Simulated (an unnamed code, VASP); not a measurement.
# InAs in two plane-wave programs, part 2 of 2

Aim: how closely do two programs agree when they are given the same cell, functional and k mesh? The cell is taken from a series of runs on this material, whose earlier steps may have relaxed, scaled, displaced or heated it; both programs get it as it stands.

VASP 6.6.1 and the unnamed code.

So far: Set-up; the unnamed code: zone-centre phonons, LDA.

### Step 3. VASP: zone-centre phonons, LDA

Level of this step: LDA; plane waves and PAW (As, In_d) (VASP).

The same cell, functional (in two slightly different forms), mesh and smearing now go to VASP, with its own data sets.

Lines of VASP's logs that name or quote its potential files are left out.

Input file INCAR:

```
SYSTEM = InAs
PREC = Accurate
ENCUT = 500
EDIFF = 1E-08
NELM = 120
ISMEAR = 1
SIGMA = 0.2
LREAL = .FALSE.
ALGO = Normal
GGA = PW92
NBANDS = 15
LORBIT = 11
LWAVE = .FALSE.
LCHARG = .FALSE.
ISIF = 2
IBRION = 8
LASPH = .TRUE.
GGA_COMPAT = .FALSE.
EFERMI = MIDGAP
KPAR = 2
```

Input file POSCAR:

```
InAs
1.0
    0.0000000000      3.1334281142      2.8705717120
    3.1334281142      0.0000000000      2.8705717120
    3.1334281142      3.1334281142      0.0000000000
As In
1 1
Direct
    0.7500000000      0.7500000000      0.7500000000
    0.0000000000      0.0000000000      0.0000000000
```

Input file KPOINTS:

```
Automatic mesh
0
Gamma
12 12 12
0 0 0
```

The projector-augmented-wave data sets are As and In_d (LDA family, release 64).

On the command line:

```
mpirun -np 2 vasp_std
```

Numbers of over 12 decimals in the logs are rounded to 6 here.

Log:

```text
[banner, memory and clock lines left out]
running    2 mpi-ranks, on    1 nodes
 distrk:  each k-point on    1 cores,    2 groups
 distr:  one band on    1 cores,    1 groups

 POSCAR found type information on POSCAR AsIn
 POSCAR found :  2 types and       2 ions
|                                                                             |
|               ----> ADVICE to this user running VASP <----                  |
|                                                                             |
|     You enforced a specific xc type in the INCAR file but a different       |
|     [... a line on the potential file left out ...]
|     I HOPE YOU KNOW WHAT YOU ARE DOING!                                     |
|                                                                             |

 LDA part: xc-table for (Slater(with rela. corr.)+PW92), standard interpolation
 POSCAR, INCAR and KPOINTS ok, starting setup
 FFT: planning ... GRIDC
 FFT: planning ... GRID_SOFT
 FFT: planning ... GRID
 WAVECAR not read
 entering main loop
       N       E                     dE             d eps       ncg     rms          rms(c)
DAV:   1     0.111668959304E+03    0.11167E+03   -0.81873E+03  4932   0.125E+03
DAV:   2    -0.121788686446E+01   -0.11289E+03   -0.10863E+03  5282   0.302E+02
DAV:   3    -0.907625350276E+01   -0.78584E+01   -0.78119E+01  6234   0.804E+01
DAV:   4    -0.928357475365E+01   -0.20732E+00   -0.20721E+00  5953   0.145E+01
DAV:   5    -0.929269396352E+01   -0.91192E-02   -0.91190E-02  7301   0.265E+00    0.448E+00
DAV:   6    -0.902561064197E+01    0.26708E+00   -0.38644E-01  7739   0.107E+01    0.247E+00
DAV:   7    -0.898954797479E+01    0.36063E-01   -0.10493E-01  6886   0.292E+00    0.678E-01
DAV:   8    -0.898612241878E+01    0.34256E-02   -0.10923E-02  6432   0.127E+00    0.195E-01
DAV:   9    -0.898601805598E+01    0.10436E-03   -0.74682E-04  6507   0.263E-01    0.122E-01
DAV:  10    -0.898604074836E+01   -0.22692E-04   -0.99220E-05  7739   0.157E-01    0.648E-02
DAV:  11    -0.898604533205E+01   -0.45837E-05   -0.29884E-05  7501   0.103E-01    0.494E-02
DAV:  12    -0.898604288743E+01    0.24446E-05   -0.47918E-06  7355   0.294E-02    0.720E-03
DAV:  13    -0.898604292068E+01   -0.33251E-07   -0.65610E-07  6129   0.471E-03    0.203E-03
DAV:  14    -0.898604291882E+01    0.18556E-08   -0.28693E-08  6205   0.265E-03
   1 F= -.89860429E+01 E0= -.89861918E+01  d E =0.446755E-03
 Linear response reoptimize wavefunctions to high precision
DAV:   1    -0.898604291933E+01   -0.50591E-09   -0.24243E-09  4842   0.482E-04
DAV:   2    -0.898604291939E+01   -0.67985E-10   -0.62946E-10  3383   0.236E-04
 Linear response DOF=           4
 Linear response progress:
  Degree of freedom:   1/  4
       N       E                     dE             d eps       ncg     rms          rms(c)
RMM:   1    -0.478562186543E-01   -0.47856E-01    0.63672E-02 29952   0.153E+00
RMM:   2    -0.453232639771E-01    0.25330E-02    0.18861E-03 22386   0.571E-01    0.109E-01
RMM:   3    -0.460429141058E-01   -0.71965E-03   -0.19512E-03 26314   0.244E-01    0.464E-02
RMM:   4    -0.462096919296E-01   -0.16678E-03   -0.15978E-04 26842   0.836E-02    0.107E-02
RMM:   5    -0.462365537014E-01   -0.26862E-04   -0.17628E-05 27935   0.311E-02    0.514E-03
RMM:   6    -0.462197566511E-01    0.16797E-04   -0.19508E-06 26966   0.847E-03    0.161E-03
RMM:   7    -0.462183984198E-01    0.13582E-05   -0.18560E-07 29200   0.270E-03    0.111E-03
RMM:   8    -0.462188079595E-01   -0.40954E-06   -0.56046E-08 28532   0.116E-03    0.667E-04
RMM:   9    -0.462194155384E-01   -0.60758E-06    0.11995E-09 27400   0.427E-04    0.765E-05
RMM:  10    -0.462194723900E-01   -0.56852E-07    0.32521E-08 29164   0.173E-04    0.684E-05
RMM:  11    -0.462194764119E-01   -0.40219E-08   -0.58308E-08 30674   0.720E-05    0.154E-05
 first order change of Fermi-energy   0.21599E-03
 force on displaced ion       1 direction 1 :  -7.104   0.000   0.000
 Linear response progress:
  Degree of freedom:   2/  4
       N       E                     dE             d eps       ncg     rms          rms(c)
RMM:   1    -0.469642678172E-01   -0.46964E-01    0.65123E-02 17559   0.146E+00
RMM:   2    -0.452539006343E-01    0.17104E-02    0.11148E-03 13295   0.537E-01    0.978E-02
RMM:   3    -0.458213941133E-01   -0.56749E-03   -0.18050E-03 15363   0.223E-01    0.424E-02
RMM:   4    -0.459539117482E-01   -0.13252E-03   -0.13311E-04 15639   0.764E-02    0.104E-02
RMM:   5    -0.459841555509E-01   -0.30244E-04   -0.16363E-05 16125   0.302E-02    0.417E-03
RMM:   6    -0.459717517861E-01    0.12404E-04   -0.16386E-06 15737   0.766E-03    0.149E-03
RMM:   7    -0.459688906601E-01    0.28611E-05   -0.16006E-07 17290   0.246E-03    0.892E-04
RMM:   8    -0.459691385411E-01   -0.24788E-06   -0.44042E-08 16138   0.987E-04    0.440E-04
RMM:   9    -0.459695935131E-01   -0.45497E-06    0.47052E-09 16605   0.319E-04    0.918E-05
RMM:  10    -0.459696854966E-01   -0.91984E-07    0.44535E-08 17494   0.131E-04    0.562E-05
RMM:  11    -0.459696774628E-01    0.80338E-08   -0.65873E-08 17365   0.503E-05    0.147E-05
 first order change of Fermi-energy   0.96268E-03
 force on displaced ion       1 direction 3 :   0.000   0.000  -6.789
 Linear response progress:
  Degree of freedom:   3/  4
       N       E                     dE             d eps       ncg     rms          rms(c)
RMM:   1    -0.235822663882E+00   -0.23582E+00   -0.10145E-01 19327   0.486E+00
RMM:   2    -0.238239978545E+00   -0.24173E-02   -0.13246E-02 24322   0.103E+00    0.790E-02
RMM:   3    -0.238163758960E+00    0.76220E-04   -0.15151E-03 26359   0.318E-01    0.386E-02
RMM:   4    -0.237971733396E+00    0.19203E-03   -0.14548E-04 27001   0.107E-01    0.206E-02
RMM:   5    -0.237928310654E+00    0.43423E-04   -0.23431E-05 28316   0.392E-02    0.817E-03
RMM:   6    -0.237928048051E+00    0.26260E-06   -0.33572E-06 28008   0.132E-02    0.192E-03
RMM:   7    -0.237937876165E+00   -0.98281E-05    0.15485E-07 29078   0.402E-03    0.741E-04
RMM:   8    -0.237937646489E+00    0.22968E-06    0.17890E-07 28571   0.169E-03    0.503E-04
RMM:   9    -0.237937257215E+00    0.38927E-06    0.43793E-07 28614   0.751E-04    0.896E-05
RMM:  10    -0.237936982853E+00    0.27436E-06    0.22201E-07 29275   0.321E-04    0.524E-05
RMM:  11    -0.237936808797E+00    0.17406E-06    0.23889E-07 30386   0.158E-04    0.181E-05
RMM:  12    -0.237936717477E+00    0.91320E-07    0.13828E-07 29585   0.906E-05    0.124E-05
RMM:  13    -0.237936798080E+00   -0.80602E-07    0.99251E-08 28763   0.582E-05    0.108E-05
RMM:  14    -0.237936796623E+00    0.14565E-08    0.32219E-08 33497   0.402E-05    0.215E-05
 first order change of Fermi-energy  -0.30236E-04
 force on displaced ion       2 direction 1 :  -7.092   0.000   0.000
 Linear response progress:
  Degree of freedom:   4/  4
       N       E                     dE             d eps       ncg     rms          rms(c)
RMM:   1    -0.235272194165E+00   -0.23527E+00   -0.89587E-02 11350   0.493E+00
RMM:   2    -0.237819862286E+00   -0.25477E-02   -0.12463E-02 14171   0.101E+00    0.742E-02
RMM:   3    -0.237737585410E+00    0.82277E-04   -0.14237E-03 15532   0.309E-01    0.348E-02
RMM:   4    -0.237520088436E+00    0.21750E-03   -0.12200E-04 15695   0.980E-02    0.184E-02
RMM:   5    -0.237455760174E+00    0.64328E-04   -0.20738E-05 16485   0.371E-02    0.753E-03
RMM:   6    -0.237448913690E+00    0.68465E-05   -0.24218E-06 16367   0.119E-02    0.189E-03
RMM:   7    -0.237458477429E+00   -0.95637E-05   -0.29512E-07 17056   0.359E-03    0.759E-04
RMM:   8    -0.237458671990E+00   -0.19456E-06   -0.83531E-08 16630   0.150E-03    0.422E-04
RMM:   9    -0.237458676811E+00   -0.48217E-08    0.72322E-08 17099   0.640E-04    0.124E-04
 first order change of Fermi-energy  -0.17018E-04
 force on displaced ion       2 direction 3 :  -0.000  -0.000  -6.785
 Linear response finished
```

OUTCAR, selected parts (step 3):

```text
ion  position               nearest neighbor table
   1  0.750  0.750  0.750-   2 2.64   2 2.64   2 2.64   2 2.64
   2  0.000  0.000  0.000-   1 2.64   1 2.64   1 2.64   1 2.64

  LATTYP: Found a body centered tetragonal cell.
 ALAT       =     4.4313365358
 C/A-ratio  =     1.2955782928

 Subroutine GETGRP returns: Found  8 space group operations
 (whereof  8 operations were pure point group operations)

The static configuration has the point symmetry D_2d.

 Found    163 irreducible k-points:

   k-points           NKPTS =    163   k-points in BZ     NKDIM =    163   number of bands    NBANDS=     15

   dimension x,y,z NGX =    32 NGY =   32 NGZ =   32
   dimension x,y,z NGXF=    64 NGYF=   64 NGZF=   64

   ENCUT  =  500.0 eV  36.75 Ry    6.06 a.u.   7.75  7.75  8.08*2*pi/ulx,y,z

   NELECT =      18.0000    total number of electrons

 k-points in reciprocal lattice and weights: Automatic mesh
   0.00000000  0.00000000  0.00000000       0.001
   0.08333333  0.00000000  0.00000000       0.005
   0.16666667 -0.00000000  0.00000000       0.005
   0.25000000 -0.00000000  0.00000000       0.005
   0.33333333  0.00000000  0.00000000       0.005
   0.41666667 -0.00000000  0.00000000       0.005
   0.50000000 -0.00000000  0.00000000       0.002
   0.08333333  0.08333333  0.00000000       0.001
   0.16666667  0.08333333  0.00000000       0.005
[...]
-0.33333333  0.16666667  0.50000000       0.002
  -0.25000000  0.25000000  0.50000000       0.001

 average (electrostatic) potential at core
       1 -53.3014       2 -96.2976

  Total       -0.9208702     -0.9208702      0.0376507      0.0000000      0.0000000     -0.0000000
  in kB      -26.1740616    -26.1740616      1.0701531      0.0000000      0.0000000     -0.0000000
  external PRESSURE =     -17.0926567 kB  Pullay stress =       0.0000000 kB

  energy-cutoff  :      500.00
  volume of cell :       56.37
      direct lattice vectors                 reciprocal lattice vectors
     0.000000000  3.133428114  2.870571712    -0.159569641  0.159569641  0.174181330
     3.133428114  0.000000000  2.870571712     0.159569641 -0.159569641  0.174181330
     3.133428114  3.133428114  0.000000000     0.159569641  0.159569641 -0.174181330

 POSITION                                       TOTAL-FORCE (eV/Angst)
 -----------------------------------------------------------------------------------
      4.70014      4.70014      4.30586         0.000000      0.000000     -0.000000
      0.00000      0.00000      0.00000        -0.000000     -0.000000      0.000000
 -----------------------------------------------------------------------------------
    total drift:                               -0.000000     -0.000000      0.000001

 Eigenvectors and eigenvalues of the dynamical matrix
 ----------------------------------------------------

   1 f  =    6.186199 THz    38.869037 2PiTHz  206.349399 cm-1    25.584053 meV
             X         Y         Z           dx          dy          dz
      4.700142  4.700142  4.305858     0.000000    0.778172    0.000000
      0.000000  0.000000  0.000000     0.000000   -0.628051    0.000000

   2 f  =    6.186199 THz    38.869037 2PiTHz  206.349399 cm-1    25.584053 meV
             X         Y         Z           dx          dy          dz
      4.700142  4.700142  4.305858     0.778172    0.000000    0.000000
      0.000000  0.000000  0.000000    -0.628051    0.000000    0.000000

   3 f  =    6.048834 THz    38.005946 2PiTHz  201.767389 cm-1    25.015957 meV
             X         Y         Z           dx          dy          dz
      4.700142  4.700142  4.305858     0.000000    0.000000    0.777979
      0.000000  0.000000  0.000000     0.000000    0.000000   -0.628290

   4 f/i=    0.000703 THz     0.004420 2PiTHz    0.023464 cm-1     0.002909 meV
             X         Y         Z           dx          dy          dz
      4.700142  4.700142  4.305858     0.000000    0.000000   -0.628290
      0.000000  0.000000  0.000000     0.000000    0.000000   -0.777979

   5 f/i=    0.002622 THz     0.016475 2PiTHz    0.087465 cm-1     0.010844 meV
             X         Y         Z           dx          dy          dz
      4.700142  4.700142  4.305858     0.000000   -0.628051    0.000000
      0.000000  0.000000  0.000000     0.000000   -0.778172    0.000000

   6 f/i=    0.002622 THz     0.016475 2PiTHz    0.087465 cm-1     0.010844 meV
             X         Y         Z           dx          dy          dz
      4.700142  4.700142  4.305858    -0.628051    0.000000    0.000000
      0.000000  0.000000  0.000000    -0.778172    0.000000    0.000000

 ELASTIC MODULI CONTR FROM IONIC RELAXATION (kBar)
 Direction    XX          YY          ZZ          XY          YZ          ZX
 --------------------------------------------------------------------------------
 XX           0.0000      0.0000      0.0000      0.0000      0.0000      0.0000
 YY           0.0000      0.0000      0.0000      0.0000      0.0000      0.0000
 ZZ           0.0000      0.0000      0.0000      0.0000      0.0000      0.0000
 XY           0.0000      0.0000      0.0000   -174.7777      0.0000      0.0000
 YZ           0.0000      0.0000      0.0000      0.0000   -177.9399      0.0000
 ZX           0.0000      0.0000      0.0000      0.0000      0.0000   -158.2700
 --------------------------------------------------------------------------------
```

The gap is under twice the smearing width, so the edge states are partly filled and the run can't tell a small gap from a semimetal. Methfessel-Paxton smearing is not meant for a cell with a gap.

### Step 4. Comparison

Known differences besides the potentials themselves: the data sets hold 28 valence electrons in the unnamed code (on its PAW soft_1 files) and 18 in VASP; the cutoff is 420 eV in the unnamed code and 500 eV in VASP; VASP's log shows a relativistic correction to its local exchange, the unnamed code's none. Total energies have different zeros and are not compared.

Both answers:

```csv
quantity,unnamed code,VASP,difference
optical mode 1 (cm⁻¹),201.1,201.8,-0.34 %
optical mode 2 to 3 (cm⁻¹),205.6,206.3,-0.37 %
```

Modes are paired by rising frequency, not by their patterns, so a pair may set unlike modes beside each other; they are those without the splitting of longitudinal modes.

### Step 5. Summary of results

```
r.m.s. difference of the optical zone-centre modes, each program's sorted by frequency (zone-centre phonons, LDA) : 0.74 cm⁻¹
```

In words: The r.m.s. difference of the optical zone-centre modes, each program's sorted by frequency is 0.74 cm⁻¹ (zone-centre phonons, LDA). The data sets hold unlike numbers of valence electrons (28 in the unnamed code and 18 in VASP), so part of the differences may come from the potentials. How closely two codes agree says nothing of how well the functional describes the real material.

[Lines on the potential files, build, host, timing and source positions are cut from VASP's logs without a mark.]

[Logs are printed without paths, hosts, clocks, repeated set-up lines and the standing remarks that a program may print on its own settings, such as how far it seeks lower states.]

[Hosts, paths, dates, database ids (printed as entryN), source tags and the programs' standing remarks are cut or masked in the printed files.]

[VASP runs that did not converge can be left out without a line of their own.]
